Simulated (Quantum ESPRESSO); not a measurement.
# ScS: relaxation of cell and atoms with PBE+D3M(BJ)

The system is ScS.

```
Sc S
1.0
     0.00000    2.58300    2.58300
     2.58300    0.00000    2.58300
     2.58300    2.58300    0.00000
Sc S
1 1
Direct
  0.50000 0.50000 0.50000
  0.00000 0.00000 0.00000
```

- Program: Quantum ESPRESSO 7.5
- Task: relaxation of cell and atoms
- Functional: PBE
- Dispersion: D3M(BJ)
- Potentials or basis: PseudoDojo 0.4.1 SR PBE standard
- Cutoff: 1061 eV
- Density cutoff: 4245 eV
- k mesh: 9 × 9 × 9
- Occupations: fermi-dirac, width 0.05 eV
- Spin: no spin polarisation
- Mixing beta: 0.5
- Most SCF iterations: 120
- SCF threshold: 4e-10 Ry
- Most ionic steps: 40
- Forc conv thr: 0.0004 Ry/bohr
- Etot conv thr: 1e-05 Ry
- Ion dynamics: bfgs
- Cell dynamics: bfgs
- Press conv thr: 0.3 kbar

```
Relaxed volume                                         : 15.85 Å³/atom
Relaxed cell                                           : a = 3.553 Å, b = 3.553 Å, c = 3.553 Å, α = 60.00°, β = 60.00°, γ = 60.00°
Space group after relaxing (to 0.05 Å)                 : Fm-3m (No. 225)
Energy change on relaxing (the enthalpy is what falls) : -42.0 meV/atom
Ionic steps                                            : 5
Pressure after relaxing                                : 0.0 GPa
Band gap on the k mesh                                 : none (metal or under the smearing width)
```

The path:
```tsv
step	energy change (eV)	largest force (eV/Å)	pressure (GPa)	volume (Å³)
1	0.0000	0.0000	-9.06	34.47
2	-0.0670	0.0000	-4.43	32.90
3	-0.0837	0.0000	0.73	31.53
4	-0.0841	0.0000	-0.04	31.71
5	-0.0841	0.0000	0.00	31.70
```

Final structure:
```
Sc S
1.0
     0.00000    2.51200    2.51200
     2.51200    0.00000    2.51200
     2.51200    2.51200    0.00000
Sc S
1 1
Direct
  0.50000 0.50000 0.50000
  0.00000 0.00000 0.00000
```

Levels at points of the mesh, in eV from the Fermi level:
```
           k point  band 5  band 6  band 7  band 8  band 9  band 10  band 11  band 12  band 13  band 14
(0.00, 0.00, 0.00)  -15.96   -2.91   -2.91   -2.91   -0.38    -0.38    -0.38     0.20     0.20     3.51
```

It took 99 s on 1 thread of Arm Neoverse V2, on a shared host, peak memory 0.07 GiB.

Caveat: pairwise dispersion overbinds metals, which lowers pressure and volume.
